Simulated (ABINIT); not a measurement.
TlCl: equation of state with PBEsol

TlCl:

```
CELL_PARAMETERS angstrom
3.83400 0.00000 0.00000
0.00000 3.83400 0.00000
0.00000 0.00000 3.83400
ATOMIC_POSITIONS crystal
Tl 0.00000 0.00000 0.00000
Cl 0.50000 0.50000 0.50000
```

```
Program             : ABINIT 10.8.3 (patched build)
Task                : equation of state
Functional          : PBEsol
Potentials or basis : JTH PAW PBE v2.0 sp
Cutoff              : 680 eV
k mesh              : 7 × 7 × 7
Occupations         : fermi-dirac, width 0.05 eV
Spin                : no spin polarisation
```

```yaml
Equilibrium_volume: 26.81 Å³/atom
Bulk_modulus: 31 GPa
Pressure_derivative_of_the_bulk_modulus: "4.4 (rough: it moves with the points fitted)"
```

Energy against volume, from the lowest point:
```
volume (Å³/atom)  energy (meV/atom)
          26.488               0.02
          27.052               0.00
          27.615               1.82
          28.179               5.85
          28.743              11.70
          29.306              19.04
          29.870              27.71
```

Wall time 98 s on 1 thread of Intel(R) Xeon(R) Platinum 8488C (Sapphire Rapids), with other jobs on the host, peak memory 0.14 GiB.

Caveat: pressures at fixed basis lie under the slope of the energies; the PAW data sets were made with another functional, which shifts forces and pressure a little; this set keeps more shells in the core, which shifts pressures and gaps. The run has no spin-orbit coupling, so splittings on Tl are missing.
